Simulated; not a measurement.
**NbRu: equation of state with LDA**

Crystal: NbRu.

```
Ru Nb
1.0
     3.18400    0.00000    0.00000
     0.00000    3.18400    0.00000
     0.00000    0.00000    3.18400
Ru Nb
1 1
Cartesian
  1.5920 1.5920 1.5920
  0.0000 0.0000 0.0000
```

* Program: an electronic-structure code
* Task: equation of state
* Functional: LDA
* Potentials or basis: PseudoDojo LDA
* Cutoff: 1197 eV
* Density cutoff: 4789 eV
* k mesh: 8 × 8 × 8
* Occupations: cold, width 0.15 eV
* Spin: no spin polarisation

- Equilibrium volume: 15.20 Å³/atom (rough: see the caveat)
- Bulk modulus: 266 GPa (rough)

Energy against volume, from the lowest point:
```
volume (Å³/atom)  energy (meV/atom)
          15.171               0.00
          15.494               4.46
          15.817              19.20
          16.139              43.12
          16.462              75.22
          16.785             114.64
          17.108             160.56
```

All runs of the series together: 44 s on 1 thread of Arm Neoverse V1 (shared host).

Caveat: the minimum lies near or beyond the end of the volumes run.
